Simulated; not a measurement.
All numbers below come from an electronic-structure code, DFT PBE, scalar-relativistic, plane waves, PAW. Settings: cutoff 420 eV, Γ-centred meshes spaced at most about 0.3 Å⁻¹, and about 0.25 Å⁻¹ or finer for metals (2π included), Gaussian smearing. No spin polarisation.

Each guess is relaxed in cell and atoms at zero pressure, on a coarse mesh first where it starts far from rest and then on a converged one. The steps can't lower the symmetry of the start, but it can rise. Energies are static (0 K, no zero-point motion).

This guess for In₂Se₃ isn't its lowest structure:

```cif
data_structure
_symmetry_space_group_name_H-M 'P 1'
_symmetry_Int_Tables_number 1
_cell_length_a 3.8899
_cell_length_b 5.3871
_cell_length_c 6.5854
_cell_angle_alpha 90.000
_cell_angle_beta 90.000
_cell_angle_gamma 90.000
_cell_volume 138.00
loop_
_atom_site_label
_atom_site_type_symbol
_atom_site_fract_x
_atom_site_fract_y
_atom_site_fract_z
_atom_site_occupancy
In1 In 0.50000 0.00000 0.50000 1
In2 In 0.00000 0.00000 0.50000 1
Se1 Se 0.50000 0.00000 0.20185 1
Se2 Se 0.50000 0.00000 0.79815 1
Se3 Se 0.00000 0.00000 0.00000 1
```

Question: What does it relax into?

Answer: Pmmm at 27.6 Å³/atom → Pmmm at 28.1 Å³/atom. Conventional cell: a = 2.847 Å, b = 5.936 Å, c = 8.318 Å. In on its first site is surrounded by 2 Se at 2.73 Å and 4 In at 2.85–2.97 Å; around In on its second site lie 4 In at 2.85–2.97 Å; Se on a site of symmetry mm2 has 1 In at 2.73 Å, 3 Se at 2.85–2.86 Å and 2 Se at 3.29 Å; Se on a site of symmetry mmm has 2 Se at 2.85 Å and 4 Se at 3.29 Å.

```xyz
5
Lattice="2.8468 0.0000 0.0000 0.0000 5.9360 0.0000 0.0000 0.0000 8.3178" Properties=species:S:1:pos:R:3 pbc="T T T"
In    0.0000    2.9680    4.1589
In    0.0000    0.0000    4.1589
Se    0.0000    2.9680    1.4310
Se    0.0000    2.9680    6.8869
Se    0.0000    0.0000    0.0000
```

Question: How far does this end lie above the lowest form of In₂Se₃ relaxed in the same way, and what is that form?

Answer: It lies 0.81 eV/atom above the lowest of the 8 forms computed, a structure that the Crystallography Open Database (COD) lists. Space group P6_1 (No. 169), hexagonal, a = 7.349 Å, c = 19.944 Å. In on its first site is surrounded by 4 Se at 2.60–2.67 Å; In on its second site is surrounded by 3 Se at 2.65–2.70 Å and 2 Se at 2.88–2.94 Å; around Se on its first site lie 3 In at 2.65–2.70 Å; Se on its second site is surrounded by 2 In at 2.60–2.65 Å and 1 In at 2.94 Å; 1 more site not described. That form has 31.1 Å³/atom and a gap of 1.07 eV on its mesh; the guess's end has none. Counting Se atoms around In (those within 1.25 times the shortest such distance or 1.15 times the sum of covalent radii, 1.27 where that leaves under three; a plus sign parts nearer from farther groups; the shortest distance is added where it exceeds 1.18 times the sum of covalent radii; a slash parts the counts of unlike sites), the guess's end has In 2/6+12 from 4.0 Å and the lowest form has In 4/5.

Kohn–Sham gaps at this level usually fall short of measured ones. Some types were kept out of the candidates beforehand, so the set may lack a known form.

The relaxed guess keeps indium and selenium largely apart. Indium forms a flat net with In–In contacts of 2.85–2.97 Å, and one of its two sites has no selenium neighbour at bonding distance. Selenium gathers in slabs whose shortest Se–Se contacts, 2.85–2.86 Å, are well beyond a normal single bond and so only weakly bonding. This sacrifices most of the polar In–Se bonding that stabilises the compound, which probably accounts for most of the 0.81 eV/atom penalty, despite the denser packing.

In the P6_1 form, every indium is bonded to selenium, consistent with In(III) and selenide. The filled Se 4p states are then separated from empty states of largely In 5s character, hence the gap. In the guess's end, In–In and Se–Se interactions broaden the bands and upset this electron count, which suggests why it is metallic.

With only the selenium height free inside the cell, the end may be a saddle point rather than a metastable polymorph.
